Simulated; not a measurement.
Crystal: NiI2.

```
CELL_PARAMETERS angstrom
1.94600 1.12352 6.54467
-1.94600 1.12352 6.54467
0.00000 -2.24705 6.54467
ATOMIC_POSITIONS crystal
I 0.75000 0.75000 0.75000
I 0.25000 0.25000 0.25000
Ni 0.00000 0.00000 0.00000
```

Base run:

* Program: an electronic-structure code
* Functional: PBEsol
* Potentials or basis: all-electron LAPW, scalar-relativistic
* Cutoff: 224 eV (chosen from the basis error)
* Basis error allowed: 0.002 eV/atom
* k mesh: 8 × 8 × 8
* Occupations: fermi-dirac, width 0.05 eV
* Spin: collinear spin, ferromagnetic start
* Starting moments: [0.0, 0.0, 1.0] μB

Its results: band gap on the k mesh none (metal or under the smearing width); pressure -3.4 GPa; net moment 1.92 μB per cell; site moments I +0.26; Ni +1.24 μB; largest force 1.023 eV/Å.

Problem. After a change of settings the same cell gave: band gap on the k mesh 0.53 eV, indirect (least direct gap 0.92 eV); pressure -1.9 GPa; net moment 2.00 μB per cell; site moments I +0.22; Ni +1.41 μB; largest force 0.811 eV/Å. Which change was it?
A. potentials or basis from all-electron LAPW, scalar-relativistic to all-electron LAPW, non-relativistic
B. hubbard terms from none to Ni d U = 4 eV
C. potentials or basis from all-electron LAPW, scalar-relativistic to all-electron PAW datasets made for the crystal
D. hubbard terms from none to Ni d U = 2 eV

Solution. B.

The U term pushes filled and empty states of the shell apart.

Caveats: semilocal functionals often make such compounds metallic where correlation or magnetic order opens a gap, which also shifts bond lengths (some runs); forces of over 1 eV/Å show positions far from the minimum, so gaps and moduli don't describe the material at rest (some runs); the magnetic state may not be the lowest (some runs); U is the effective U less J, on atomic orbitals that reach past the spheres (some runs); spin-orbit coupling is left out, which moves the levels of the heavy elements (some runs).

The runs don't all hold the same shells in valence.

Run times: 8 timed runs behind this (inputs of 3 atoms) needed 22 s to 1.7 min of wall time each (median 38 s), on 4 threads of Arm Neoverse V1. Launch command: `dft run input.yaml --threads 4 --pin off --max-ram 12288MiB --backend cpu --events-out ev --progress --plain --runs-dir out`. The hosts were shared with other jobs. The program was a development build.
